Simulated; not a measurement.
## VIr: how the free axis answers a strain

VIr, P4/mmm, a = 2.752 Å, c = 3.667 Å. The structure is a COD entry; whether it is the stable form wasn't checked. The program: PBE, PAW, 420 eV, Γ-centred 16×16×12 mesh on 2 atoms, Gaussian smearing 0.10 eV; no spin polarisation. Series: biaxial strain in the a-b plane, c and atoms relaxed; x is the strain in per cent. y is the change of c in per cent of 3.667 Å.

```
x (%) y (%)
 -4.5      ?
 -3.0   3.44
 -1.5   1.74
  0.0   0.00
  1.5  -1.35
  3.0  -2.62
  4.5  -3.92
```

Question: Fit y = c1 x + c2 x² to the other rows, say what c1 measures, and predict the missing y.

Answer: Least squares on the rows shown. y = −1.029 x + 0.03895 x². With no stress along c, c1 = −2C13/C33 = -1.029. With a term in x³ added, the coefficient of x becomes -0.9859, 4 % less, which shows how far this figure hangs on the form. At x = -4.5 the fit asked for gives 5.42 %. The run gave 5.08 %, so the fit is 0.34 % too high, 3.8 % of the span of the series, against an rms of 0.09 % on the fitted rows. The row lies outside the fitted range. With a term in x³ added, a fit to the same known rows predicts 5.74 %, further off still.

Spin–orbit coupling is left out, which can shift energies with elements as heavy as these.

Wall time of the runs with 2 atoms in the input, where recorded: PBE single point, 8.6 s; PBE cell relaxation (6 runs), 51 to 56 s each. They ran on one thread (processor not recorded). Launch command: `dft run input.yaml --threads 1 --pin off --max-ram 1331MiB --backend cpu --events-out ev --progress --plain --runs-dir out`. Each time covers all that its run computed. The program was a development build.
